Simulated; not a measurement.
**Computed properties of EuAl2Si2**

```
Eu Al Si
1.0
     4.18100    0.00000    0.00000
    -2.09050    3.62085    0.00000
     0.00000    0.00000    7.25900
Eu Al Si
1 2 2
Direct
  0.00000 0.00000 0.00000
  0.33333 0.66667 0.62980
  0.66667 0.33333 0.37020
  0.33333 0.66667 0.26170
  0.66667 0.33333 0.73830
```

Atoms are numbered in the order listed.

The structure is an experimental refinement, used without relaxation.

Semilocal functionals without a Hubbard term describe localised f shells poorly; where the shell is localised, the real material differs.

Other magnetic orders may lie lower; this is the state that the run reached.

Spin–orbit coupling is left out, though it moves levels of the heavy atoms by tenths of an eV or more.

All numbers are computed: DFT, PBE, all-electron LAPW, scalar-relativistic; DFT, PBE, PAW with the program's default frozen-core files, scalar-relativistic.

For LAPW: a Γ-centred 8×8×4 k mesh, Fermi–Dirac smearing of 0.05 eV, basis error target 1 meV/atom, spin-polarised from start moments Eu1 7 μB. PAW takes a cutoff of 420 eV at this cell. The runs share mesh, smearing and spin set-up. Values come from LAPW unless marked.

```yaml
Moments_in_the_spheres: Eu1 6.85, Al2 -0.01, Si4 -0.03 μB
Largest_force: 0.00807 Ha/bohr on Si4
Pressure_at_this_cell: -1.77 GPa
Moment_of_the_cell: 6.88 μB
Density_of_states_at_the_Fermi_level_0.2_eV_bin: 1.42 states/eV per cell
Bader_charges_from_the_PAW_run: Eu1 +1.26, Al2 +1.59, Si4 -2.22 e
Löwdin_charges_with_0.13_e_of_the_cell_spilling_out_of_the_atomic_basis_so_their_sizes_and_signs_hang_on_that_basis: Eu1 0.15, Al2 0.25, Si4 -0.26 e
Volume_per_atom: 21.98 Å³
```

**Question.** Give the computed value. Stress xx, yy, zz (compression positive).

**Answer.** -0.63, -0.63, -4.06 GPa.

**Question.** Predict this quantity. Band gap.

**Answer.** None at this level of theory (metallic, semimetallic, or a small gap that the functional closes).

Of two timed runs behind this (inputs of 5 atoms), the shorter took 39 s of wall time and the longer 86 s, on 2 threads (processor not recorded). The program was a development build.
